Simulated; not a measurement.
# Ca on a Mg site in MgO, calculated

All numbers are calculated (PBEsol, no spin polarisation, no spin-orbit coupling; PAW set soft_2, 420 eV, k-mesh 2×2×2 shifted by half a step), not measured.

The relaxed host crystal (Kohn–Sham gap 4.62 eV):

```yaml
crystal:
  lattice:
    - [0.00000, 2.10702, 2.10702]
    - [2.10702, 0.00000, 2.10702]
    - [2.10702, 2.10702, 0.00000]
  atoms:
    - { symbol: Mg, position: [0.00000, 0.00000, 0.00000] }
    - { symbol: O, position: [0.50000, 0.50000, 0.50000] }
```

Supercell of 32 atoms, rows of the matrix [[1,1,1],[1,1,-3],[-3,1,1]] times the cell vectors; Ca on a Mg site at (0.000, 0.000, 0.000) in fractions of the cell above. Atoms are relaxed at the host's cell.

Task: How does the lattice relax around the defect, and where do the electrons go?

Result: Distances from the Ca atom (Å), by shell of the perfect crystal:

```csv
shell,perfect crystal,"relaxed, charge 0"
6 O,2.11,2.20
```

```
charge  gap of the cell on the mesh (eV)           carriers
     0                              6.17  none in the bands
```

On this mesh the host's own supercell has a gap of 6.07 eV.

Formation energy of the neutral defect: 0.41 eV, taking atoms from and to the elements' standard states (no corrections for gases), so it belongs to those chemical potentials alone.

Caveats: semilocal functionals make gaps too small, which shifts levels too; small supercell, so energies and levels can be off by tenths of an eV; the atoms kept the symmetry of the start, so a distorted state could lie lower.

Ca replaces Mg as an isovalent ion, so the main response is elastic rather than electronic. The larger Ca²⁺ pushes its six oxygen neighbours outward, from 2.11 to 2.20 Å, yet the bonds remain clearly shorter than in CaO: the stiff MgO lattice keeps the ion under compression.

No carriers appear, and the gap on the mesh is no smaller than the host's, as expected when the empty Ca states lie among or above the conduction states. The slightly larger value is no evidence that Ca widens the fundamental gap, because the shifted mesh misses the zone centre, where MgO has its band edges.

The positive formation energy of 0.41 eV is telling, since Ca binds oxygen more strongly than Mg does in the bulk oxides. The size misfit probably outweighs that gain. Measured against CaO instead of Ca metal, incorporation should cost more still, in line with the known limited mutual solubility of the two oxides. An actual solubility would also require the configurational and vibrational entropy.

Cost: 4 of the runs behind this (inputs of 2 to 32 atoms) took 1.2 to 6.3 s of wall time each, on 8 threads of Arm Neoverse V1. Of these: PBEsol single point (32 atoms), 1.3 s; PBEsol cell relaxation (2 atoms), 1.5 s; PBEsol relaxation (32 atoms), 6.3 s. Launch command: `dft run input.yaml --threads 8 --pin off --max-ram 16384MiB --backend cpu --events-out ev --progress --plain --runs-dir out`. The times give a sense of scale, and aren't a controlled comparison. The machines were shared with other jobs. The program was a development build.
